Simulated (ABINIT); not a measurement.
A run of ABINIT 10.8.3 (patched build) is set up as follows.

The input run.abi:

```
ndtset 2

pp_dirpath "./"
pseudos "Se.LDA_PW-JTH.xml, Ge.LDA_PW-JTH.xml"

acell 3*1.0 Angstrom
rprim
    -2.9683150457     2.9683150457     4.7856540259
     2.9683150457    -2.9683150457     4.7856540259
     2.9683150457     2.9683150457    -4.7856540259
ntypat 2
znucl 34 32
natom 6
typat 1 1 1 1 2 2
xred
     0.1129567800     0.1250000000     0.4879567800
     0.8750000000     0.3629567800     0.9879567800
     0.3750000000     0.8870432200     0.0120432200
     0.6370432200     0.6250000000     0.5120432200
     0.0000000000     0.0000000000     0.0000000000
     0.7500000000     0.2500000000     0.5000000000

ecut 22.0
pawecutdg 44.0

ixc 7

occopt 3
tsmear 0.00183747

nstep 100

iomode 3
prtwf 0
prteig 0
prtebands 0
prtden1 1

kptopt1 1
ngkpt1 6 6 6
nshiftk1 1
shiftk1 0.0 0.0 0.0
nband1 32
tolvrs1 1.0e-9

iscf2 -2
getden2 1
nband2 38
nbdbuf2 4
tolwfr2 1.0e-11
kptopt2 -10
ndivsm2 8
prteig2 1
prtvol2 -3
kptbounds2
     0.0000000000     0.0000000000     0.0000000000
     0.5000000000    -0.5000000000     0.0000000000
     0.5000000000    -0.5000000000     0.1923567338
     0.3461783669    -0.3461783669     0.3461783669
     0.0000000000     0.0000000000     0.0000000000
     0.5000000000     0.5000000000    -0.5000000000
     0.6538216331     0.3461783669    -0.3461783669
     0.5000000000     0.0000000000     0.0000000000
     0.7500000000    -0.2500000000    -0.2500000000
     0.8076432662     0.1923567338    -0.5000000000
     0.5000000000     0.5000000000    -0.5000000000
```

Potentials or basis: JTH PAW LDA v2.0.

Run with:

```console
$ abinit run.abi > log 2>&1
```

Q: What does it give for the band gap along the path?

A: 1.50 eV, indirect (least direct gap 1.59 eV).

Q: What does it give for the pressure?

A: -1.9 GPa.

Q: Predict the band gap on the k mesh.

A: 1.51 eV, indirect (least direct gap 1.59 eV).

Levels at the corners of the path, in eV from the valence-band top:
```csv
point,band 24,band 25,band 26,band 27,band 28,band 29
Γ,-0.37,-0.37,0.00,1.59,2.32,2.49
X,-0.91,-0.29,-0.29,1.80,1.80,3.67
Y,-1.08,-0.39,-0.39,1.94,1.94,3.76
S,-0.91,-0.79,-0.16,1.75,2.04,2.94
Γ,-0.37,-0.37,0.00,1.59,2.32,2.49
Z,-1.97,-0.46,-0.46,1.51,1.51,2.82
S1,-0.91,-0.79,-0.16,1.75,2.04,2.94
N,-1.01,-0.62,-0.34,2.16,2.35,3.77
P,-0.66,-0.66,-0.66,2.00,2.00,3.55
Y1,-1.08,-0.39,-0.39,1.94,1.94,3.76
Z,-1.97,-0.46,-0.46,1.51,1.51,2.82
```

Caveat: the atomic spheres overlap.

Timing: the LDA band structure behind this (6 atoms in its input) took 22 min (wall time) on one thread of Arm Neoverse V1. The host was shared with other jobs, which can slow a run.
